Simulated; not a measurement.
## CoGe (P2_13), random displacements

Theory: DFT PBEsol, scalar-relativistic, plane waves, PAW. Cutoff 420 eV, Γ-centred 10×10×10 k-points, Gaussian smearing of 0.15 eV. No spin polarisation. A magnetic state may lie lower. Energies are free energies at this smearing, counted from the undisturbed cell; pressure is positive in compression.

Zero of the scan (relaxed at this level; it needn't be the usual structure):

```
Co Ge
1.0
     4.56754    0.00000    0.00000
     0.00000    4.56754    0.00000
     0.00000    0.00000    4.56754
Co Ge
4 4
Direct
  0.13832 0.13832 0.13832
  0.36168 0.86168 0.63832
  0.63832 0.36168 0.86168
  0.86168 0.63832 0.36168
  0.84006 0.84006 0.84006
  0.65994 0.15994 0.34006
  0.34006 0.65994 0.15994
  0.15994 0.34006 0.65994
```

The atoms are displaced (Å, in the unstrained cell):

```
atom ux uy uz
 Co1   0.096  -0.068  -0.124
 Co2   0.074   0.109   0.182
 Co3  -0.030   0.050  -0.086
 Co4  -0.070  -0.042   0.113
 Ge5  -0.201   0.148   0.181
 Ge6  -0.050  -0.113  -0.131
 Ge7   0.137  -0.080  -0.059
 Ge8   0.044  -0.003  -0.076
```

Strain (Voigt, engineering shear): (0.0023, -0.0002, 0.0062, -0.0299, -0.0072, -0.0329).

What are the energy change, the stress and the forces?

ΔE = 206.2 meV/atom; stress (xx, yy, zz, yz, xz, xy; compression positive) (8.61, 4.37, 6.74, 5.43, 1.69, 2.45) GPa.
```csv
atom,Fx (eV/Å),Fy,Fz
Co1,-0.37,0.62,1.36
Co2,-1.62,-1.18,-2.64
Co3,0.84,-0.46,0.35
Co4,0.78,0.32,-0.56
Ge5,3.23,-1.58,-1.94
Ge6,0.58,1.49,1.93
Ge7,-2.54,0.38,1.65
Ge8,-0.90,0.42,-0.16
```

Cost: 1 run of about 2.6 core-minutes, on Intel Xeon 6975P-C (Granite Rapids) (shared hosts).